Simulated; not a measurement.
## WC under changes of volume

One of the cells (10.542 Å³/atom); the others are scaled copies at fixed shape and fractional positions:

```
W C
1.0
     0.00000    2.19268    2.19268
     2.19268    0.00000    2.19268
     2.19268    2.19268    0.00000
W C
1 1
Direct
  0.00000 0.00000 0.00000
  0.50000 0.50000 0.50000
```

Measurements of this composition are mostly on another form, of space group No. 187.

```yaml
Program: an electronic-structure code
Functional: r2SCAN
Potentials_or_basis: all-electron LAPW, scalar-relativistic
Cutoff: 336 eV (chosen from the basis error)
Basis_error_allowed: 0.001 eV/atom
k_mesh: 10 × 10 × 10
Occupations: fermi-dirac, width 0.05 eV
Spin: no spin polarisation
```

```tsv
volume (Å³/atom)	energy over the lowest point (meV/atom)	pressure (GPa)
9.910	28.24	20.0
10.120	8.29	10.6
10.331	0.00	2.2
10.542	2.17	-5.3
10.753	13.77	-12.1
10.964	33.82	-18.2
11.175	?	?
```

What does the run at 11.175 Å³/atom give?

Energy over the lowest point 61.48 meV/atom; pressure -23.7 GPa.

Worked out: A Birch-Murnaghan fit of order 3 (a polynomial in V^(-2/3)) to the other rows has its minimum at 10.39 Å³/atom with B0 = V·E''(V) = 381 GPa and B' = 4.4. It gives 61.42 meV/atom at 11.175 Å³/atom, against the run's 61.48, and -dE/dV = -23.6 GPa, against -23.7.

Energies are extrapolated to zero smearing.

Time and hardware: 7 timed runs behind this (r2SCAN single point; inputs of 2 atoms) took 23 to 29 s of wall time each (median 25 s), on one thread of AMD EPYC 7R43 (Zen 3). Launch command: `dft run input.yaml --threads 1 --pin off --max-ram 3072MiB --backend cpu --events-out ev --progress --plain --runs-dir out`. The hosts were shared, and the program was a development build.
